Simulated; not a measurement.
# P: the effect of functional

P, a slab with vacuum:

```
CELL_PARAMETERS angstrom
3.34813 0.00000 0.00000
0.00000 35.54068 0.00000
0.00000 0.00000 4.72293
ATOMIC_POSITIONS crystal
P 0.50000 0.97026 0.90785
P 0.50000 0.02974 0.09215
P 0.00000 0.02974 0.40785
P 0.00000 0.97026 0.59215
```

The slab is cut from a database's or a generator's crystal, which needn't be the stable form of the element.

The cell isn't the ideal one: volume scaled by 1.06.

Alike in all runs:

```yaml
Program: an electronic-structure code
Task: single point
Potentials_or_basis: all-electron LAPW, scalar-relativistic
Basis_error_allowed: 0.002 eV/atom
k_mesh: 8 × 1 × 6
Occupations: fermi-dirac, width 0.05 eV
Spin: no spin polarisation
```

```csv
functional,cutoff,gap on the mesh (eV),largest force (eV/Å)
LDA,212 eV (chosen from the basis error),?,?
PBEsol,211 eV (chosen from the basis error),0.92,0.31
r2SCAN,211 eV (chosen from the basis error),1.15,0.37
```

**Question.** What does the run with functional LDA give?

**Answer.** gap on the mesh 0.88 eV; largest force 0.41 eV/Å.

A k mesh can miss the band edges.

Runs at the PBE level aren't shown here.

Wall-clock times with 4 atoms in the input: LDA single point, 23 s on 2 threads of Arm Neoverse V2; r2SCAN single point, 26 s on 2 threads of Arm Neoverse V2; PBEsol single point, 28 s on 2 threads of Arm Neoverse V1. Each time covers all that its run computed. The hosts were shared, so the times are rough. The program was a development build.
